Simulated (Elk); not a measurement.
HgTe: changing the functional

```xyz
2
Lattice="0.0000 3.2145 3.2145 3.2145 0.0000 3.2145 3.2145 3.2145 0.0000" Properties=species:S:1:pos:R:3 pbc="T T T"
Hg    0.0000    0.0000    0.0000
Te    4.8217    4.8217    4.8217
```

Kept alike: task band structure; k mesh 7 × 7 × 7; occupations fermi-dirac, width 0.05 eV; no spin polarisation. Program: Elk, all-electron APW+lo. The mesh is that of the run's cell of 2 atoms. No spin-orbit coupling.

| functional | band gap (eV) |
| --- | --- |
| LDA | 0.05 or less |
| PBE | 0.05 or less |
| PBEsol | 0.05 or less |
| TB-mBJ | 0.151 |

Spin-orbit coupling, left out here, moves the band edges of heavy atoms and can close or invert small gaps. Gaps are the smaller of the mesh's and the band path's.

Problem. What does the functional change here?

Solution. The band gap runs from 0.05 or less (LDA; PBE; PBEsol) to 0.151 eV (TB-mBJ).

Timing: 4 timed runs behind this (inputs of 2 atoms) took 27 s to 2.7 min of wall time each, on 2 threads of Arm Neoverse V1. Of these: LDA band structure, 27 s; TB-mBJ band structure, 2.7 min. This isn't a like-for-like benchmark. The hosts were shared with other jobs, which can slow a run.
